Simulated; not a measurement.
TaAl$_{3}$ (I4/mmm), ideal shear of a crystal plane

Computed with an electronic-structure code, DFT PBE, scalar-relativistic, plane waves, PAW. Cutoff 420 eV, Γ-centred 12×12×3 k-points, Gaussian smearing of 0.15 eV. Spin–orbit coupling is left out, which can shift energies with elements as heavy as these. No spin polarisation. Energies are free energies at this smearing, counted from the undisturbed cell; pressure is positive in compression.

Reference structure (relaxed at this level):

```
CELL_PARAMETERS angstrom
-3.85917 0.00000 0.00000
0.00000 -3.85917 0.00000
0.00000 0.00000 17.12986
ATOMIC_POSITIONS crystal
Ta 0.00000 0.00000 0.18750
Ta 0.50000 0.50000 0.93750
Ta 0.00000 0.00000 0.68750
Ta 0.50000 0.50000 0.43750
Al 0.50000 0.50000 0.18750
Al 0.00000 0.00000 0.93750
Al 0.50000 0.50000 0.68750
Al 0.00000 0.00000 0.43750
Al 0.50000 0.00000 0.31250
Al 0.00000 0.50000 0.06250
Al 0.50000 0.00000 0.81250
Al 0.00000 0.50000 0.56250
Al 0.00000 0.50000 0.31250
Al 0.50000 0.00000 0.06250
Al 0.00000 0.50000 0.81250
Al 0.50000 0.00000 0.56250
```

The cut lies on the cell's a–b face, a (0 0 1) plane (indices in the standard cell, whose axes needn't be the Cartesian ones shown) of area 14.89 Å², between layers 2.14 Å apart. Vector c is tilted by f times 1·a − 1·b (length 5.458 Å) with the atoms' Cartesian places fixed: one unrelaxed fault a cell. The traction is dγ/du, the slope of γ against the slip u in Å. Some rows repeat others by symmetry and weren't run.

```
     f  γ (mJ/m²) traction (GPa)
0.0000          0             0.0
0.0833        411            17.0
0.1667       1362            22.0
0.2500       2090             6.4
0.3333       1860           -14.5
0.4167       1109           -14.8
0.5000        745             0.0
0.5833       1109            14.8
0.6667       1860            14.5
0.7500       2090            -6.4
0.8333       1362           -22.0
0.9167        411           -17.0
```

Q: Read off the first barrier and the stress needed to climb it, and compare with Frenkel's sinusoid.

A: The traction changes sign between f = 0.250 and 0.333, so by linear interpolation the first maximum lies at f = 0.276, a slip of 1.50 Å, with γ ≈ 2124 mJ/m², which stands in for the unstable fault energy γ_us, and the steepest sampled slope before it is 22.0 GPa. A sinusoid γ = γ_us sin²(πu/λ) with its maximum there has λ = 3.01 Å and a largest slope πγ_us/λ = 22.2 GPa (1 mJ/m² per Å = 0.01 GPa).

Q: Is there a metastable fault on this line?

A: The samples dip to a local minimum of 745 mJ/m² at f = 0.500. If it survives relaxation and slip across the line, it is a planar fault that lets a dislocation split into partials, more widely the lower its energy (an antiphase boundary, where the slip puts unlike atoms in each other's places).

The cut is rigid; relaxing the faces lowers these energies and usually the stresses.

In a metal these slopes depend on the k mesh and the smearing.

Cost: 7 runs of about 19 core-minutes in all, on Arm Neoverse V1 (shared hosts).